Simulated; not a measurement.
# Mn3ZnC: magnetic states

The task, for Mn3ZnC: find which magnetic order is lowest.

Method: DFT PBE, scalar-relativistic, plane waves, PAW for the base; runs at other levels say so in their headings and inputs.

1 further run of the same task is left out (it didn't finish). Runs told in other sessions of the task aren't counted.

## 1. The starting structure

It takes space group Pm-3m (No. 221, cubic). The conventional cell has a = 3.876 Å, b = 3.876 Å, c = 3.876 Å, α = 90.00°, β = 90.00°, γ = 90.00°. Mn (site symmetry 4/mmm) is surrounded by 2 C at 1.94 Å. Around Zn (site symmetry m-3m) lie 12 Mn at 2.74 Å. C (site symmetry m-3m) has 6 Mn at 1.94 Å in its first shell of neighbours.

Coordinates:

```xyz
5
Lattice="3.8755 0.0000 0.0000 0.0000 3.8755 0.0000 0.0000 0.0000 3.8755" Properties=species:S:1:pos:R:3 pbc="T T T"
Mn    0.0000    1.9378    1.9378
Mn    1.9378    1.9378    0.0000
Mn    1.9378    0.0000    1.9378
Zn    0.0000    0.0000    0.0000
C     1.9378    1.9378    1.9378
```

The structure comes from the Materials Project (structure only); it is used as listed.

## 2. The base run, which the others are set against

input.yaml

```yaml
crystal:
  lattice:
    - [3.875537, 0.0, 0.0]
    - [0.0, 3.875537, 0.0]
    - [0.0, 0.0, 3.875537]
  atoms:
    - { symbol: Mn, position: [0.0, 0.5, 0.5], spin: 2.31 }
    - { symbol: Mn, position: [0.5, 0.5, 0.0], spin: 2.31 }
    - { symbol: Mn, position: [0.5, 0.0, 0.5], spin: 2.31 }
    - { symbol: Zn, position: [0.0, 0.0, 0.0] }
    - { symbol: C, position: [0.5, 0.5, 0.5], spin: -0.19 }
basis:
  ecutwfc: 420
kpoints:
  mp_grid: { grid: [10, 10, 10] }
hamiltonian:
  xc: pbe
scf:
  occupations: { method: gaussian, width: 0.1 }
output:
  forces: true
  stress: true
  eigenvalues: true
  populations: true
magnetization:
  spin_polarized: true
```

It was run beforehand and gave: -3053.3248 eV/atom at zero smearing, pressure -1.36 GPa, largest force 0.000 eV/Å, no gap on the mesh, site moments Mn +2.11 (×3), Zn -0.08, C -0.17 μB, in 13 SCF cycles and 22 s.

## 3. Magnetic start with r2SCAN: no spin polarisation

input.yaml

```yaml
crystal:
  lattice:
    - [3.875537, 0.0, 0.0]
    - [0.0, 3.875537, 0.0]
    - [0.0, 0.0, 3.875537]
  atoms:
    - { symbol: Mn, position: [0.0, 0.5, 0.5] }
    - { symbol: Mn, position: [0.5, 0.5, 0.0] }
    - { symbol: Mn, position: [0.5, 0.0, 0.5] }
    - { symbol: Zn, position: [0.0, 0.0, 0.0] }
    - { symbol: C, position: [0.5, 0.5, 0.5] }
basis:
  ecutwfc: 500
kpoints:
  mp_grid: { grid: [10, 10, 10] }
hamiltonian:
  xc: r2scan
scf:
  occupations: { method: gaussian, width: 0.1 }
  lower_state_search: "off"
output:
  forces: true
  stress: true
  eigenvalues: true
```

The run is started by

```console
dft run input.yaml --threads 1 --pin off --max-ram 2560MiB --backend cpu --events-out ev --progress --plain --runs-dir out
```

Log, cut to the lines that bear on the results:

```text
Warning: RAYON_NUM_THREADS=1 ignored (pool sized by the plan → 1); use --threads N
[...]
Pseudopotentials: kind: paw
Pseudopotential: Mn, paw, valence charge 15, recommended cutoff 500 eV (meta_gga), Mn.paw
Pseudopotential: Zn, paw, valence charge 12, recommended cutoff 500 eV (meta_gga), Zn.paw
Pseudopotential: C, paw, valence charge 4, recommended cutoff 500 eV (meta_gga), C.paw
Functional definition: r2SCAN
[...]
Crystal: 5 atoms, lattice volume = 58.210 Å³
Basis set: ecut = 500 eV, 1419 PW (Γ), exchange–correlation on 120×120×120 points (64 copies of the dense FFT grid, shifted against one another)
Bands: 37, of which v1, the nominal top of the filled ones, is band 31 counted from 1 (30 counted from 0)
Symmetry: 48 space group operations
Space group: Pm-3m (ITA 221), of the structure as read, at distance tolerance 3.9e-5 Å
k-points: 56 of 1000
[...]
SCF iter   1: F=-15286.883724 eV  HF=-15286.907587 eV  |F-HF|=2.39e-2  |Δ(HF+E_count)|=         —  Δρ=2.60e-2  dr2=1.72e-1  dr2_τ=2.46e-1  ethr=1.77e-3  ⟨swp⟩=5.2  Hψ=7647  notcnv=0
[...]
SCF iter  10: F=-15287.038048 eV  HF=-15287.038048 eV  |F-HF|=2.97e-8  |Δ(HF+E_count)|=   1.77e-7  Δρ=1.11e-5  dr2=5.40e-8  dr2_τ=9.59e-10  ethr=1.64e-10  ⟨swp⟩=6.6  Hψ=9182  notcnv=0
[...]
SCF converged after 10 iterations
Free energy (F): -15287.038048 eV
[...]
E sigma→0 (E₀):  -15287.021518 eV
Entropy (-TS):   -0.033060 eV (-6.612 meV/atom)
Fermi energy:    14.788142 eV
[...]
--- Forces (eV/Å), atoms counted from 1 ---
  atom   1  Mn     0.00000000     0.00000000     0.00000000
  atom   2  Mn     0.00000000    -0.00000000     0.00000000
  atom   3  Mn     0.00000000    -0.00000000     0.00000000
  atom   4  Zn    -0.00000000    -0.00000000    -0.00000000
  atom   5  C      0.00000000     0.00000000     0.00000000
[...]
--- Stress (GPa, compression-positive) ---
      -20.595476      -0.000000       0.000000
       -0.000000     -20.595476       0.000000
        0.000000       0.000000     -20.595476
  P = ⅓ Tr σ = -20.5955 GPa (-205.955 kbar)
--- Band table (eV; the first three rows and the last of 56) ---
[...]
```

Run time: 16 s. Hardware: 1 thread of AMD EPYC 7B13 (Zen 3), shared host; peak memory 0.59 GiB.

Read-out: -3057.4043 eV/atom at zero smearing, pressure -20.60 GPa and no gap on the mesh.

## 4. Start: ferromagnetic, with r2SCAN

input.yaml, as its differences from that of step 3:

```diff
@@ -6,5 +6,5 @@
   atoms:
-    - { symbol: Mn, position: [0.0, 0.5, 0.5] }
-    - { symbol: Mn, position: [0.5, 0.5, 0.0] }
-    - { symbol: Mn, position: [0.5, 0.0, 0.5] }
+    - { symbol: Mn, position: [0.0, 0.5, 0.5], spin: 4.0 }
+    - { symbol: Mn, position: [0.5, 0.5, 0.0], spin: 4.0 }
+    - { symbol: Mn, position: [0.5, 0.0, 0.5], spin: 4.0 }
     - { symbol: Zn, position: [0.0, 0.0, 0.0] }
@@ -24 +24,4 @@
   eigenvalues: true
+  populations: true
+magnetization:
+  spin_polarized: true
```

The run is started by

```console
dft run input.yaml --threads 1 --pin off --max-ram 2560MiB --backend cpu --events-out ev --progress --plain --runs-dir out
```

Log:

```text
Warning: RAYON_NUM_THREADS=1 ignored (pool sized by the plan → 1); use --threads N
Engine: dft, x86_64-unknown-linux-gnu
[... 5 set-up lines as earlier in the session ...]
  parameter k0 = 0.174
  parameter k1 = 0.065
  parameter a1 = 4.9479
  exchange = r2scan_x(k0 = k0, k1 = k1, a1 = a1)
  correlation = r2scan_c
Crystal: 5 atoms, lattice volume = 58.210 Å³
Basis set: ecut = 500 eV, 1419 PW (Γ), exchange–correlation on 120×120×120 points (64 copies of the dense FFT grid, shifted against one another)
Bands: 44, of which v1, the nominal top of the filled ones, is band 31 counted from 1 (30 counted from 0)
[... 2 set-up lines as earlier in the session ...]
Magnetic group: BNS 221.92 (UNI 1594), of the structure as read, at distance tolerance 3.9e-5 Å
k-points: 56 of 1000
Non-local potential: Mn, projectors of the file, l = 0: 3, l = 1: 2, l = 2: 3, l = 3: 1
Non-local potential: Zn, projectors of the file, l = 0: 2, l = 1: 2, l = 2: 3, l = 3: 1
Non-local potential: C, projectors of the file, l = 0: 2, l = 1: 2, l = 2: 1
PAW form: soft (Blöchl's): semilocal exchange-correlation on the pseudo side does not see the compensation charge
PAW frozen core: Mn, regenerated for the run's functional (the file was generated under x = pbe(κ = 0.804, μ = 0.2195149727645171), c = pbe(β = 0.06672455060314922))
PAW frozen core: Zn, regenerated for the run's functional (the file was generated under x = pbe(κ = 0.804, μ = 0.2195149727645171), c = pbe(β = 0.06672455060314922))
PAW frozen core: C, regenerated for the run's functional (the file was generated under x = pbe(κ = 0.804, μ = 0.2195149727645171), c = pbe(β = 0.06672455060314922))
PAW one-centre angular grid: Mn, 590 points (default); XC on 160 Gauss nodes
PAW one-centre angular grid: Zn, 590 points (default); XC on 261 of its mesh's 2673 points in the sphere
PAW one-centre angular grid: C, 302 points (default); XC on 239 of its mesh's 2573 points in the sphere
Initial density: superposition of atomic densities (chi_scale 0.1, normalization cell, long waves kept (reshape's long-wave potential 0.01 eV rms))
Starting moments: Σ|m| = 12 μB on 3 of 5 sites
Initial wavefunctions: pseudopotential atomic-orbital guess
Functional: x = r2scan, c = r2scan; τ floored in thin density (d = 2e-4 eV/Å³)
SCF iter   1: F=-15285.983526 eV  HF=-15290.228155 eV  |F-HF|=4.24e0  |Δ(HF+E_count)|=         —  Δρ=5.29e-2 (↑3.70e-2 ↓5.29e-2)  dr2=5.87e0  dr2_τ=1.64e-1  dr2_m=4.10e-1  M=9.983 μB ∫|m|=10.760 μB  β_m=0.30  ethr=3.10e-3  ⟨swp⟩=6.5  Hψ=18242  notcnv=0  defer=1
preconditioner: auto → Kerker (q_TF=auto, 2.750 Å⁻¹)  [metal: Δε(μ)=0.015 eV  Ē_g=9.923 eV  σ=0.100 eV  W_gap=0.09  n_scr=18 (ndim 8)  ℏωp=29.6 eV  f_vac=0.000  D(μ)=1.84/eV (n_scr^D=18)]
spin=Collinear: Kerker preconditioning applied to the charge; magnetization (m = ρ↑ − ρ↓) channel mixes plain (no charge-response kernel on spin).
SCF iter   2: F=-15288.154899 eV  HF=-15290.043139 eV  |F-HF|=1.89e0  |Δ(HF+E_count)|=   1.85e-1  Δρ=3.87e-2 (↑2.77e-2 ↓3.87e-2)  dr2=2.67e0  dr2_τ=1.24e-2  dr2_m=3.21e-1  M=9.913 μB ∫|m|=10.825 μB  β_m=1.20  ethr=3.10e-3  ⟨swp⟩=2.2  Hψ=8291  notcnv=0  defer=418
Mixer restart at iter 2: flushing history
spin-set hold released at iteration 2 (the charge has settled, or the pull on large starting moments outlasts its swing): the magnetisation degrees of freedom join the quasi-Newton model from the next iteration; the mixer history was flushed
SCF iter   3: F=-15288.986189 eV  HF=-15289.932153 eV  |F-HF|=9.46e-1  |Δ(HF+E_count)|=   1.11e-1  Δρ=1.64e-2 (↑1.64e-2 ↓1.56e-2)  dr2=1.36e0  dr2_τ=5.02e-3  dr2_m=4.27e-3  M=9.618 μB ∫|m|=10.845 μB  β_m=1.20  ethr=3.10e-3  ⟨swp⟩=2.0  Hψ=7311  notcnv=0  defer=423  κ⁻¹=1.0e0(r=1)
SCF iter   4: F=-15289.577906 eV  HF=-15289.852761 eV  |F-HF|=2.75e-1  |Δ(HF+E_count)|=   7.94e-2  Δρ=1.10e-2 (↑9.47e-3 ↓1.10e-2)  dr2=3.82e-1  dr2_τ=8.56e-4  dr2_m=1.98e-2  M=9.530 μB ∫|m|=10.799 μB  β_m=1.20  ethr=2.22e-3  ⟨swp⟩=2.2  Hψ=6220  notcnv=0  defer=423  κ⁻¹=3.9e-1(r=2)
SCF iter   5: F=-15289.772697 eV  HF=-15289.784234 eV  |F-HF|=1.15e-2  |Δ(HF+E_count)|=   6.85e-2  Δρ=5.36e-3 (↑5.26e-3 ↓5.36e-3)  dr2=5.99e-2  dr2_τ=3.37e-4  dr2_m=1.71e-4  M=9.442 μB ∫|m|=10.716 μB  β_m=1.20  ethr=6.25e-4  ⟨swp⟩=2.1  Hψ=7370  notcnv=0  defer=429  κ⁻¹=2.2e-2(r=3)
SCF iter   6: F=-15289.785605 eV  HF=-15289.788766 eV  |F-HF|=3.16e-3  |Δ(HF+E_count)|=   4.53e-3  Δρ=3.51e-3 (↑3.50e-3 ↓3.51e-3)  dr2=2.29e-2  dr2_τ=1.24e-4  dr2_m=5.01e-5  M=9.415 μB ∫|m|=10.673 μB  β_m=1.20  ethr=9.81e-5  ⟨swp⟩=2.4  Hψ=7811  notcnv=0  defer=427  κ⁻¹=5.8e-3(r=4)
SCF iter   7: F=-15289.791308 eV  HF=-15289.791042 eV  |F-HF|=2.66e-4  |Δ(HF+E_count)|=   2.28e-3  Δρ=1.21e-3 (↑1.21e-3 ↓1.03e-3)  dr2=1.53e-3  dr2_τ=1.50e-5  dr2_m=2.38e-5  M=9.390 μB ∫|m|=10.641 μB  β_m=1.20  ethr=3.75e-5  ⟨swp⟩=2.2  Hψ=9196  notcnv=0  defer=430  κ⁻¹=9.6e-4(r=5)
SCF iter   8: F=-15289.791328 eV  HF=-15289.791256 eV  |F-HF|=7.22e-5  |Δ(HF+E_count)|=   2.14e-4  Δρ=9.40e-4 (↑9.40e-4 ↓9.21e-4)  dr2=1.12e-3  dr2_τ=7.67e-6  dr2_m=2.40e-6  M=9.391 μB ∫|m|=10.646 μB  β_m=1.20  ethr=2.51e-6  ⟨swp⟩=1.1  Hψ=5675  notcnv=0  defer=430  κ⁻¹=6.3e-5(r=6)
SCF iter   9: F=-15289.791480 eV  HF=-15289.791424 eV  |F-HF|=5.55e-5  |Δ(HF+E_count)|=   1.69e-4  Δρ=2.91e-4 (↑2.23e-4 ↓2.91e-4)  dr2=9.80e-5  dr2_τ=1.67e-6  dr2_m=3.69e-6  M=9.393 μB ∫|m|=10.653 μB  β_m=1.20  ethr=1.84e-6  ⟨swp⟩=2.4  Hψ=6479  notcnv=0  defer=430  κ⁻¹=3.3e-5(r=7)
SCF iter  10: F=-15289.791488 eV  HF=-15289.791427 eV  |F-HF|=6.11e-5  |Δ(HF+E_count)|=   2.49e-6  Δρ=1.84e-4 (↑1.73e-4 ↓1.84e-4)  dr2=3.56e-5  dr2_τ=2.77e-7  dr2_m=2.15e-7  M=9.393 μB ∫|m|=10.653 μB  β_m=1.20  ethr=1.61e-7  ⟨swp⟩=2.1  Hψ=7551  notcnv=0  defer=430  κ⁻¹=7.5e-6(r=8)
SCF iter  11: F=-15289.791495 eV  HF=-15289.791463 eV  |F-HF|=3.17e-5  |Δ(HF+E_count)|=   3.62e-5  Δρ=1.45e-4 (↑1.45e-4 ↓1.36e-4)  dr2=2.15e-5  dr2_τ=1.14e-7  dr2_m=1.32e-7  M=9.393 μB ∫|m|=10.652 μB  β_m=1.20  ethr=5.83e-8  ⟨swp⟩=1.9  Hψ=5145  notcnv=0  defer=430  κ⁻¹=1.6e-6(r=8)
SCF iter  12: F=-15289.791502 eV  HF=-15289.791498 eV  |F-HF|=3.17e-6  |Δ(HF+E_count)|=   3.53e-5  Δρ=5.72e-5 (↑4.61e-5 ↓5.72e-5)  dr2=2.85e-6  dr2_τ=4.45e-8  dr2_m=7.73e-8  M=9.393 μB ∫|m|=10.652 μB  β_m=1.20  ethr=3.52e-8  ⟨swp⟩=2.0  Hψ=6766  notcnv=0  defer=430  κ⁻¹=6.4e-7(r=8)
SCF iter  13: F=-15289.791502 eV  HF=-15289.791501 eV  |F-HF|=1.01e-6  |Δ(HF+E_count)|=   2.61e-6  Δρ=3.34e-5 (↑3.25e-5 ↓3.34e-5)  dr2=1.30e-6  dr2_τ=1.65e-8  dr2_m=1.68e-8  M=9.393 μB ∫|m|=10.652 μB  β_m=1.20  ethr=4.67e-9  ⟨swp⟩=2.4  Hψ=6365  notcnv=0  defer=430  κ⁻¹=6.4e-6(r=8)
SCF iter  14: F=-15289.791503 eV  HF=-15289.791502 eV  |F-HF|=9.70e-8  |Δ(HF+E_count)|=   1.34e-6  Δρ=7.84e-6 (↑7.84e-6 ↓6.27e-6)  dr2=4.19e-8  dr2_τ=1.17e-9  dr2_m=6.10e-9  M=9.394 μB ∫|m|=10.653 μB  β_m=1.20  ethr=1.64e-10  ⟨swp⟩=10.1  Hψ=25052  notcnv=0  κ⁻¹=2.9e-6(r=8)
SCF iter  15: F=-15289.791503 eV  HF=-15289.791502 eV  |F-HF|=7.30e-8  |Δ(HF+E_count)|=   4.68e-8  Δρ=5.82e-6 (↑4.71e-6 ↓5.82e-6)  dr2=2.42e-8  dr2_τ=7.28e-10  dr2_m=5.94e-10  M=9.394 μB ∫|m|=10.653 μB  ethr=6.87e-11  ⟨swp⟩=4.2  Hψ=15632  notcnv=0
SCF 1 converged in 15 iterations: F = -15289.791503 eV  dr2 = 2.42e-8
this state was not tested for a lower state beside it, because the mixer in use, unlike msr1, does not test its closes by its own steps (another_mixer; see scf.mixing.algorithm and scf.lower_state_search)
SCF converged after 15 iterations
Magnetization: 9.3936 μB (35.1968 up, 25.8032 down)
Absolute magnetization: 10.6497 μB (∫|ρ↑−ρ↓|, with the PAW one-centre terms)
Spin contamination: 0.3574 ħ² per cell (⟨S²⟩ above its minimum at these occupations)
Per-site moments (μB) at R_I (Å): [(2.863784657573165, 0.79932950625), (2.8637846575731647, 0.79932950625), (2.863784657573166, 0.79932950625), (-0.15542827138851736, 1.1304226285437398), (-0.23355383305592095, 0.79932950625)]
Free energy (F): -15289.791503 eV
Harris-Foulkes:  -15289.791502 eV  (|F-HF|=7.30e-8)
Internal energy: -15289.778465 eV  (E = F + TS)
E sigma→0 (E₀):  -15289.784984 eV
Entropy (-TS):   -0.013037 eV (-2.607 meV/atom)
Fermi energy:    15.474593 eV
--- Per-component energies (eV) ---
  E_band       = -630.692466
  E_kinetic    = 1136.981540
  E_local      = -7141.931805  (includes V_loc(G=0)·N_el)
  E_nonlocal   = 1377.771953
  E_hartree    = 2961.646827
  E_xc         = -503.178529
  E_vxc        = -607.903990  (∫ρ·V_xc dr)
  E_paw        = -5881.816691  (= ΣΔE_a)
  E_vpaw       = -1358.980151  (= ΣTr[D̂ρ^β])
  E_aug_tail   = -0.000068  (compensation charges beyond the density's cutoff)
  E_vtau       = 40.085647  (kinetic-family band-sum trace: ∫τ·v_τ [+ j·A + Jᵃ·Aᵃ] dr)
  E_ewald      = -7238.195171
  E_core_change = -1.056522  (= ΣΔE_core)
  E_smearing   = -0.013037  (= −TS)
  E_closure    = -0.000000  (closes the sum)
  Σ components = -15289.791503   (vs F -15289.791503, Δ=0.00e0)
--- Forces (eV/Å), atoms counted from 1 ---
  atom   1  Mn     0.00000000     0.00000000     0.00000000
  atom   2  Mn     0.00000000     0.00000000     0.00000000
  atom   3  Mn    -0.00000000    -0.00000000    -0.00000000
  atom   4  Zn    -0.00000000     0.00000000    -0.00000000
  atom   5  C      0.00000000     0.00000000    -0.00000000
  max |Σ_I F_I| component: 9.32e-29 eV/Å
--- Stress (GPa, compression-positive) ---
       10.617717      -0.000000       0.000000
        0.000000      10.617717       0.000000
        0.000000       0.000000      10.617717
  P = ⅓ Tr σ = 10.6177 GPa (106.177 kbar)
--- Band table (eV; the first three rows and the last of 112) ---
  k-point 0 ↑: bands = ["-69.0612", "-69.0153", "-69.0153", "-36.6287", "-36.6287", "-36.6287", "-36.5272", "-36.5272", "-36.5272", "-36.4224", "-36.4224", "-36.4224", "1.1754", "7.5603", "7.8183", "7.8183", "7.9633", "7.9633", "7.9633", "11.0580", "11.0580", "11.0580", "11.5510", "11.5510", "12.1735", "12.1735", "12.1735", "13.2825", "13.2825", "13.2825", "13.5254", "13.5254", "14.0703", "14.3044", "14.3044", "14.3044", "18.6021", "19.6726", "19.6726", "19.6726", "21.8586", "21.8586", "27.2947", "27.3014"]
  k-point 1 ↑: bands = ["-69.0602", "-69.0163", "-69.0153", "-36.6260", "-36.6260", "-36.6244", "-36.5280", "-36.5280", "-36.5274", "-36.4272", "-36.4244", "-36.4244", "1.2469", "7.6243", "7.8308", "7.8410", "7.9677", "7.9677", "7.9690", "11.0235", "11.0235", "11.0647", "11.3814", "11.6008", "11.7969", "12.0704", "12.0704", "13.2638", "13.3030", "13.3030", "13.5252", "13.6661", "14.0256", "14.3045", "14.4365", "14.4365", "18.5832", "19.4815", "19.7683", "19.7683", "21.8871", "22.4281", "26.8440", "26.9211"]
  k-point 2 ↑: bands = ["-69.0573", "-69.0191", "-69.0152", "-36.6183", "-36.6183", "-36.6118", "-36.5303", "-36.5303", "-36.5280", "-36.4409", "-36.4299", "-36.4299", "1.4463", "7.7265", "7.8636", "7.9666", "7.9794", "7.9794", "7.9841", "10.6172", "10.9321", "10.9321", "11.0830", "11.5320", "11.7450", "11.8686", "11.8686", "13.2142", "13.2939", "13.2939", "13.5233", "13.5879", "13.8966", "14.3048", "14.7907", "14.7907", "18.5935", "19.2635", "20.0146", "20.0146", "21.9770", "23.6587", "25.8672", "26.1639"]
  k-point 55 ↓: bands = ["-64.4190", "-64.4190", "-64.4190", "-32.5096", "-32.1467", "-32.1467", "-31.8769", "-31.8769", "-31.8769", "-31.6882", "-31.6882", "-31.6882", "3.7725", "7.6779", "7.6779", "7.6779", "8.2198", "8.2198", "9.2120", "9.2120", "9.2120", "10.4633", "13.6240", "13.6240", "13.6240", "16.0587", "16.0587", "16.0587", "16.4898", "16.4898", "16.4898", "17.8343", "17.8343", "18.8198", "18.8198", "18.8198", "20.3971", "20.7364", "20.7364", "20.7364", "27.5211", "27.5211", "27.5211", "28.1118"]
--- Löwdin populations: 5 sites ---
  site symbol       q [e]    m [muB]
     0     Mn     14.5951     3.3647
     1     Mn     14.5951     3.3647
     2     Mn     14.5951     3.3647
     3     Zn     11.0769    -0.0844
     4      C      5.0352    -0.3337
  spilling = 0.018074 (of n_electrons = 61.000000)
```

It took 49 s on 1 thread of AMD EPYC 7B13 (Zen 3), shared host; peak memory 0.7 GiB.

Read-out: -3057.9570 eV/atom at zero smearing, pressure 10.62 GPa and no gap on the mesh. Site moments in spheres: Mn +2.86 (×3), Zn -0.16, C -0.23 μB; cell moment 9.39 μB. The log warns that the state wasn't tested for a lower one.

[end of part 1 of 2]
